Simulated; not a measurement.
# GaN: from supercell energies to defect levels (V on the Ga site)

The calculation used DFT PBE, scalar-relativistic, plane waves, PAW. Settings: 420 eV cutoff, 2×2×2 k-mesh, shifted by half a step, Gaussian smearing of 0.01 eV, collinear spin.

Host crystal, relaxed:

```
CELL_PARAMETERS angstrom
0.00000 2.27424 2.27424
2.27424 0.00000 2.27424
2.27424 2.27424 0.00000
ATOMIC_POSITIONS crystal
Ga 0.00000 0.00000 0.00000
N 0.75000 0.75000 0.75000
```

The V on the Ga site was set at (0.000, 0.000, 0.000) of the host cell, in a supercell of 32 sites (376 Å³), relaxed at fixed cell in each charge q. The host's Kohn–Sham gap is 1.54 eV and its static dielectric constant 11.0 (mean). For each charge: the supercell's free energy over the neutral one with q electrons exchanged at the valence band top, F(q) − F(0) + qE_v; the image-charge term; and the term that aligns the potential far from the defect with the host's.

```
 q F(q) − F(0) + qE_v (eV) image charge (eV) alignment (eV)
+1                   -1.864              0.262           0.108
 0                    0.000              0.000           0.000
-1                    3.020              0.262          -0.147
```

Problem. Add the terms and find the levels between neighbouring charges, ε(q/q′) = [A(q′) − A(q)]/(q − q′), with and without the two corrections.

Solution. A(q): -1.494 eV for +1, 0.000 eV for 0, 3.136 eV for -1.
```json
{"level": "(+1/0)", "corrected (eV over E_v)": "1.49", "uncorrected (eV)": "1.86"}
{"level": "(0/-1)", "corrected (eV over E_v)": "3.14", "uncorrected (eV)": "3.02"}
```

As a check, a point charge in a simple cubic cell of this volume has q²αe²/(2εL) = 0.257 q² eV (e² = 14.40 eV Å, α = 2.837, L = 7.22 Å); the shape of the real cell can change it somewhat. The term grows as q², so it pushes donor levels down and acceptor levels up. The program doubts the alignment for q = +1, -1, so levels beside it are uncertain by about that term.

Problem. Which of these charges is lowest with the Fermi level at the valence band top, at mid-gap and at the conduction band bottom?

Solution. The line A(q) + qE_F that lies lowest gives the charge: +1 at E_F = 0.00 eV, +1 at E_F = 0.77 eV, 0 at E_F = 1.54 eV. (0/-1) falls outside this Kohn–Sham gap, so the change of charge isn't reached within it; the real gap is usually wider and may hold a localised level, while a level that comes from a carrier in the host's bands only marks the band edge and moves with it. In charge +1, -1 the cell has partly filled levels, from a carrier spread over the host's bands, a defect level that the small cell broadens into a band, or a degenerate defect level that the symmetric start can't split, so the levels beside it are doubtful. In charge -1 the extra carrier may sit in the host's bands, sampled away from their edge; a term of -1.59 eV would put the level beside it at that edge (it also undoes corrections that don't apply to a spread carrier) and isn't included above. Without the alignment that the program doubts, the level (+1/0) would lie at 1.60 eV, outside the gap, so these runs don't decide whether the defect changes charge there. Charges beyond those computed could lie lower near the band edges.

Problem. The neutral defect forms at 0.45 eV with atoms taken from and returned to the elements. What are the formation energies at those three Fermi levels, and what share of sites would hold the defect at 1200 K with E_F at mid-gap, if the host still stood at that temperature?

Solution. E_f = E_f(0) + A(q) + qE_F = -1.05, -0.27, 0.45 eV. With E_f this low the dilute formula fails: the defect would form in large numbers and pin the Fermi level, or these chemical potentials lie outside the host's range of stability. Both elements stand at their elemental potentials, a limit that the host or competing compounds often put out of reach. The small cell and the narrow Kohn–Sham gap leave errors of tenths of an eV or more.

This zinc-blende form isn't the usual stable structure of the compound.

Cost: 7 of the runs behind this needed 4 to 67 s of wall time each (median 28 s), on 1 to 4 threads of Arm Neoverse V2 (where recorded). Of these: PBE single point, 6 s on 4 threads; PBE relaxation (3 runs), 38 to 67 s each on 4 threads. Launch command of the longest: `dft run input.yaml --threads 4 --pin off --max-ram 6144MiB --backend cpu --events-out ev --progress --plain --runs-dir out`. The times give a sense of scale, and aren't a controlled comparison. Some machines were shared with other jobs. The program was a development build.
